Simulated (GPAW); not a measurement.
Runs of GPAW 26.7.0 on SnS2 (Berndtite-2T). The structure is trigonal, space group P-3m1 (No. 164). The conventional cell has a = 3.639 Å, b = 3.639 Å, c = 5.868 Å, α = 90.00°, β = 90.00°, γ = 120.00°. Sn (site symmetry -3m) has 6 S at 2.56 Å as nearest neighbours. S (site symmetry 3m) is surrounded by 3 Sn at 2.56 Å. 

| task | level | potentials or basis | spin | cell | k mesh | cutoff (eV) | smearing | older calculator (legacy_gpaw) | band path | band points | spin axis theta (degrees) | spin axis phi (degrees) | gap on the mesh (eV) | pressure (GPa) | largest force (eV/Å) |
| --- | --- | --- | --- | --- | --- | --- | --- | --- | --- | --- | --- | --- | --- | --- | --- |
| band structure | SOGGA | PAW data sets generated in the run's folder for this functional, pw | SOC, no magnetisation | as given | 6 × 6 × 3 | 600 | fermi-dirac 0.05 eV | - | GMKGALHA,LM,KH | 80 | 0 | 0 | 1.33 | 0.8 | (b) |
| dielectric tensor | LDA | the program's PAW data sets (release 1.2.1) made for this functional, pw | off | as given | 7 × 7 × 4 | 450 | fermi-dirac 0.001 eV | - | - | - | - | - | 1.28 | - | - |
| relaxation of cell and atoms | RPBE+D4 | the program's PAW data sets (release 1.2.1) made for this functional, pw | off | relaxed | 6 × 6 × 3 | 600 | fermi-dirac 0.05 eV | - | - | - | - | - | 1.30 | 0.1 | 0.01 |
| band structure | M06-L | GPAW PAW data sets (gpaw-data 1.2.1), pw | SOC, no magnetisation | as given | 6 × 6 × 3 | 600 | fermi-dirac 0.05 eV | - | GMKGALHA,LM,KH | 80 | 90 | 0 | (c) | 0.4 | (a) |

Q: Estimate the missing entries.

A: (a) 0.14; (b) 0.05; (c) 1.83.

Caveats: spin-orbit coupling was added after a scalar SCF, so levels and gaps hold it while energy, forces, pressure and moments don't (some runs); this program's spin-orbit splittings come out too wide for heavy elements (some runs); spin-orbit coupling is left out, which moves the levels of the heavy elements (some runs); an odd mesh through Γ misses points on the zone boundary, where band edges often lie (some runs); the long-wavelength limit can be off by a per cent or two (some runs); the real-space grid changes only in steps as the cell moves (some runs); the PAW data sets were made with another functional, which shifts forces and pressure a little (some runs).

A k mesh can miss the band edges, and rows without SOC leave out spin-orbit coupling on Sn.

Timing: 4 timed runs behind this (inputs of 3 atoms) took 56 s to 10 min of wall time each, on one thread of various Arm Neoverse and Intel Xeon processors. For example: SOGGA band structure, 56 s; M06-L band structure, 3.8 min; RPBE+D4 cell relaxation, 3.8 min. The times give a sense of scale, and aren't a controlled comparison. The hosts were shared with other jobs, which can slow a run.
